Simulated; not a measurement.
TlF: energy along a strain

TlF, Fmmm, a = 5.180 Å, b = 5.495 Å, c = 6.080 Å (as given, not relaxed at this level: -1.9 GPa). The structure is a COD entry; whether it is the stable form wasn't checked. The program: LDA, PAW, 420 eV, Γ-centred 8×8×8 mesh on 2 atoms, Gaussian smearing 0.05 eV; no spin polarisation. Cell vectors (Å): 0.000 2.748 3.040; 2.590 0.000 3.040; 2.590 2.748 0.000. The cell is strained by x per cent times the pattern (1 1 0 0 0 0) in the order xx yy zz yz xz xy (engineering shears), with fractional coordinates held. y is the free energy over the start, V0 = 21.633 Å³/atom.

```
x (%) y (meV/atom)
-4.00             ?
-3.00         10.72
-2.00          3.08
-1.00         -0.33
 0.00          0.00
 1.00          3.66
 2.00         10.13
 3.00         19.19
 3.50         24.51
 4.00         30.40
```

Task: Fit y = c1 x + c2 x² + c3 x³ to the other rows, get the stiffness along the pattern, and predict the missing energy.

Result: Least squares on the rows shown. y = 2.0287 x + 1.6611 x² − 0.067693 x³. The clamped-ion stiffness p·C·p = 2 × 16.61 eV × 160.2 / 21.633 Å³ = 246 GPa (second derivative at the start, which stands under stress). At x = -4.00 the fit asked for gives 22.80 meV/atom. The run gave 23.10 meV/atom, so the fit is 0.30 meV/atom too low, 0.98 % of the span of the series, against an rms of 0.03 meV/atom on the fitted rows. The row lies outside the fitted range. With a term in x⁴ added, a fit to the same known rows predicts 23.14 meV/atom, so most of the miss is curvature that the known rows already hold.

Spin–orbit coupling is left out, which can shift energies with elements as heavy as these.

Cost: 10 runs of about 0.56 core-minutes in all, on Arm Neoverse V1 (shared hosts).